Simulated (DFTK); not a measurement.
Crystal: TaC.

```
Ta C
1.0
     0.00000    2.22300    2.22300
     2.22300    0.00000    2.22300
     2.22300    2.22300    0.00000
Ta C
1 1
Direct
  0.00000 0.00000 0.00000
  0.50000 0.50000 0.50000
```

* Program: DFTK 0.8.2
* Task: single point
* Functional: PBE
* Potentials or basis: dojo.nc.sr.pbe.v0_4_1.standard.upf (PBE)
* Cutoff: 1116 eV
* k mesh: 10 × 10 × 10
* Occupations: fermi-dirac, width 0.05 eV
* Spin: no spin polarisation

On this cell: pressure 6.4 GPa; largest force zero by symmetry; band gap on the k mesh none (metal or under the smearing width).

The same run follows on a disturbed copy (atoms moved at random, drawn with an rms of 0.05 Å):

```
CELL_PARAMETERS angstrom
0.00000 2.22300 2.22300
2.22300 0.00000 2.22300
2.22300 2.22300 0.00000
ATOMIC_POSITIONS crystal
Ta 0.01038 0.98886 0.98331
C 0.49476 0.49546 0.50655
```

What does the disturbed cell give?

The energy (extrapolated to zero smearing) moves by +16.8 meV/atom; pressure 7.2 GPa; largest force 0.949 eV/Å; band gap on the k mesh none (metal or under the smearing width).

Forces in eV/Å, atoms in the order of the input:
```
Ta   0.886  0.219 -0.259
C   -0.886 -0.219  0.259
```

Stress tensor (GPa, compression positive):
```
8.69 0.00 0.01
0.00 6.39 0.00
0.01 0.00 6.46
```

Timing: of two timed runs behind this (PBE single point; inputs of 2 atoms), the shorter took 86 s of wall time and the longer 22 min, on one thread of AMD EPYC 9R14 (Zen 4). Launch command: `julia --threads=1 run.jl`. The hosts were shared with other jobs, which can slow a run.
